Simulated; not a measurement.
# TiS₂: levels along high-symmetry lines

```
Ti S
1.0
     2.94000   -1.70450    0.00000
     2.94000    1.70450    0.00000
    -1.08423    0.00000   11.70991
Ti S
1 2
Direct
  0.00000 0.00000 0.00000
  0.68880 0.68880 0.12210
  0.31120 0.31120 0.87790
```

Atoms are numbered in the order listed.

The cell is COD entry 2106942, as deposited and not checked against the literature; nothing was relaxed.

Level of theory: DFT, PBE, all-electron LAPW, scalar-relativistic.

Sampling and basis: a Γ-centred 14×14×4 k mesh, Fermi–Dirac smearing of 0.05 eV, basis error target 0.5 meV/atom, no spin polarisation.

Points in fractions of the reciprocal vectors of this cell: Γ (0, 0, 0), C (-0.335, 0.335, 0), C2 (-0.665, -0.335, 0), Y2 (-0.5, -0.5, 0), M2 (-0.5, -0.5, 0.5), D (-0.669, -0.331, 0.5), D2 (-0.331, 0.331, 0.5), A (0, 0, 0.5). The path joins them by straight lines in the order Γ–C–C2–Y2–Γ–M2–D–D2–A; legs that retrace an earlier one aren't tabulated. Energies are in eV from the Fermi level.

Question: Is there a gap?

Answer: None at this level of theory (metallic, semimetallic, or a small gap that the functional closes).

Question: List the levels between -5 and 1 eV at the symmetry points.

Answer: 
Γ: -4.58, -2.72, -2.69, -1.43, 0.04, 0.07, 0.47, 0.49
C: -4.14, -4.14, -4.00, -2.64, -2.40, -2.38
C2: -4.14, -4.14, -4.00, -2.64, -2.40, -2.38
Y2: -4.04, -2.84, -2.71, -1.90, -1.37, 0.07
M2: -4.04, -2.84, -2.71, -1.90, -1.37, 0.07
D: -4.14 (×2), -4.00, -2.64, -2.40, -2.38
D2: -4.14 (×2), -4.00, -2.64, -2.40, -2.38
A: -4.58, -2.72, -2.69, -1.43, 0.04, 0.07, 0.47, 0.49

The run behind this (3 atoms in its input) needed 92 s on one thread (processor not recorded). Command: `dft run input.yaml --threads 1 --pin off --max-ram 3072MiB --backend cpu --events-out ev --progress --plain --runs-dir out`. The program was a development build.
